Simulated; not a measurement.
**AgPd: band structure with PBE**

Crystal: AgPd.

```
Ag Pd
1.0
     1.41194    0.81519    4.63436
    -1.41194    0.81519    4.63436
     0.00000   -1.63037    4.63436
Ag Pd
1 1
Direct
  0.00000 0.00000 0.00000
  0.50000 0.50000 0.50000
```

The cell comes from a database or a generator and needn't be the stable form of this composition.

| Item | Value |
| --- | --- |
| Program | unnamed code |
| Task | band structure |
| Functional | PBE |
| Potentials or basis | all-electron LAPW, scalar-relativistic |
| Cutoff | 253 eV (chosen from the basis error) |
| Basis error allowed | 0.001 eV/atom |
| k mesh | 11 × 11 × 11 |
| Occupations | fermi-dirac, width 0.05 eV |
| Spin | no spin polarisation |

* Pressure: 3.4 GPa
* Band gap along the path: none (metal or under the smearing width)

Stress tensor (GPa, compression positive):
```
3.41 0.00 0.00
0.00 3.41 0.00
0.00 0.00 3.27
```

Levels at the corners of the path, in eV from the Fermi level:
| point | band 19 | band 20 | band 21 | band 22 | band 23 | band 24 | band 25 | band 26 | band 27 | band 28 |
| --- | --- | --- | --- | --- | --- | --- | --- | --- | --- | --- |
| Γ | -3.39 | -3.14 | -1.85 | -1.85 | -0.49 | -0.49 | 0.58 | 5.68 | 16.14 | 16.81 |
| L | -3.40 | -2.26 | -2.13 | -1.28 | 0.18 | 2.31 | 3.03 | 7.61 | 8.27 | 12.83 |
| B1 | -2.27 | -2.04 | -1.78 | -1.45 | -0.63 | 4.88 | 5.47 | 6.07 | 6.47 | 11.06 |

Wall time 73 s on 1 thread of Intel(R) Xeon(R) Processor @ 2.70GHz (shared host), peak memory 0.66 GiB.
